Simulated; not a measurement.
A 2-atom cell of BaO started from a crystallographic database, relaxed with r2SCAN. Space group Fm-3m (No. 225), cubic; conventional cell a = 5.544 Å, 21.30 Å³ an atom. Ba is surrounded by 6 O at 2.77 Å; O is surrounded by 6 Ba at 2.77 Å.

The axes x, y and z are those of this cell:
```yaml
crystal:
  lattice:
    - [0.00000, 2.77194, 2.77194]
    - [2.77194, 0.00000, 2.77194]
    - [2.77194, 2.77194, 0.00000]
  atoms:
    - { symbol: Ba, position: [0.00000, 0.00000, 0.00000] }
    - { symbol: O, position: [0.50000, 0.50000, 0.50000] }
```

Unstrained: PBE gives a direct gap of 2.050 eV at X. The r2SCAN gap is direct at X: 2.376 eV. With HSE06 the gap is 3.322 eV and direct, at X. Meshes: PBE 8×8×8, r2SCAN 8×8×8, HSE06 6×6×6. Strains are changes of length per length. After each strain the atoms were relaxed again with r2SCAN within the symmetry that the strain leaves, so tilts or polar shifts that break it weren't tested; points keep the names that they have in the unstrained zone. Spin-unpolarised throughout; all numbers are computed.

**Question.** Estimate what uniaxial -0.92 % along x, other directions held does to the gap.

**Answer.** PBE: the gap goes from 2.050 to 1.962 eV (-0.088 eV). r2SCAN: the gap goes from 2.376 to 2.286 eV (-0.090 eV). HSE06: the gap goes from 3.322 to 3.235 eV (-0.087 eV). The r2SCAN energy rises by 0.8 meV an atom.

**Question.** One strain changed the r2SCAN stress by xx +9.05, yy +9.05, zz 0.00 GPa (compression positive) and the gap by -0.447 eV (PBE), -0.460 eV (r2SCAN), -0.444 eV (HSE06). Which kind of strain was it, and roughly how large?

**Answer.** Epitaxial -4.56 % in the xy plane, free normal strain +3.78 %. The pattern of the stress gives the kind; the size needs the stiffness, so it is an estimate.

Spin-orbit coupling is left out.

The meshes of the hybrids are coarse, so their gaps aren't converged to the digits shown.

Wall time of the runs with 2 atoms in the input: PBE single point (3 runs), 0.68 to 1.7 s each; r2SCAN single point (3 runs), 1.3 to 3.7 s each; HSE06 single point (3 runs), 32 to 66 s each. They ran on 4 threads of Arm Neoverse N1 or Arm Neoverse V1. Launch command of the longest: `dft run input.yaml --threads 4 --pin off --max-ram 3686MiB --backend cpu --events-out ev --progress --plain --runs-dir out`. This isn't a like-for-like benchmark. The hosts were shared with other jobs. The program was a development build.
